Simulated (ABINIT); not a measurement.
Crystal: ZrS.

```
CELL_PARAMETERS angstrom
0.00000 2.62500 2.62500
2.62500 0.00000 2.62500
2.62500 2.62500 0.00000
ATOMIC_POSITIONS crystal
Zr 0.00000 0.00000 0.00000
S 0.50000 0.50000 0.50000
```

Base run:

* Program: ABINIT 10.8.3 (patched build)
* Functional: BLYP
* Potentials or basis: JTH PAW PBE v2.0
* Cutoff: 544 eV
* k mesh: 9 × 9 × 9
* Occupations: fermi-dirac, width 0.05 eV
* Spin: no spin polarisation

Its results: band gap on the k mesh none (metal or under the smearing width); pressure 5.3 GPa.

**Question.** After a change of settings the same cell gave: band gap on the k mesh none (metal or under the smearing width); pressure 0.5 GPa. Which change was it?
A. functional from BLYP to PBE; k mesh from 9 × 9 × 9 to 12 × 12 × 12
B. functional from BLYP to PBEsol; potentials or basis from JTH PAW PBE v2.0 to PseudoDojo NC SR PBEsol v0.4.1 standard; cutoff from 544 eV to 898 eV
C. functional from BLYP to RPBE
D. functional from BLYP to rPW86PBE

**Answer.** C.

Caveats: the PAW data sets were made with another functional, which shifts forces and pressure a little.

Timing: 10 timed runs behind this (inputs of 2 atoms) took 10 s to 2.6 min of wall time each (median 59 s), on one thread of Arm Neoverse V1 or Arm Neoverse V2. Of these: PBEsol single point, 10 s; RPBE band structure, 49 s; BLYP band structure, 63 s; PBE band structure, 2.1 min. This isn't a like-for-like benchmark. The hosts were shared with other jobs.
